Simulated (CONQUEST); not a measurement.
## In2Pt (Damiaoite) under changes of volume

One of the cells (21.479 Å³/atom); the others are scaled copies at fixed shape and fractional positions:

```
Pt In
1.0
     4.50003    0.00000    0.00000
     0.00000    4.50003    0.00000
     0.00000    0.00000    6.36400
Pt In
2 4
Direct
  0.00000 0.00000 0.00000
  0.50000 0.50000 0.50000
  0.00000 0.50000 0.25000
  0.50000 0.00000 0.75000
  0.00000 0.50000 0.75000
  0.50000 0.00000 0.25000
```

- Program: CONQUEST 1.3
- Functional: PBE
- Potentials or basis: PseudoDojo NC PBE, DZP, grid of 48 × 48 × 60 points
- k mesh: 6 × 6 × 4
- Occupations: fermi-dirac, width 0.05 eV
- Spin: no spin polarisation

```tsv
volume (Å³/atom)	energy over the lowest point (meV/atom)	pressure (GPa)
20.190	116.77	15.7
20.620	79.09	12.9
21.049	48.96	9.6
21.479	27.56	6.5
21.908	?	?
22.338	3.76	2.5
22.767	0.00	0.3
```

What does the run at 21.908 Å³/atom give?

Energy over the lowest point 13.13 meV/atom; pressure 4.5 GPa.

Worked out: A Birch-Murnaghan fit of order 3 (a polynomial in V^(-2/3)) to the other rows has its minimum at 22.87 Å³/atom, just outside them, with B0 = V·E''(V) = 91 GPa and B' = 5.4. It gives 12.58 meV/atom at 21.908 Å³/atom, against the run's 13.13, and -dE/dV = 4.4 GPa, against 4.5.

Energies are extrapolated to zero smearing.

Caveats: the basis of atomic orbitals isn't converged, which shifts pressures, moduli and gaps; the run breaks the cell's symmetry a little.

Time and hardware: 7 timed runs behind this (PBE equation of state) took 96 s to 1.7 min of wall time each (median 98 s), on one thread of Intel Xeon 6975P-C (Granite Rapids). Launch command: `OMP_NUM_THREADS=1 Conquest`. The hosts were shared, so the times are rough.
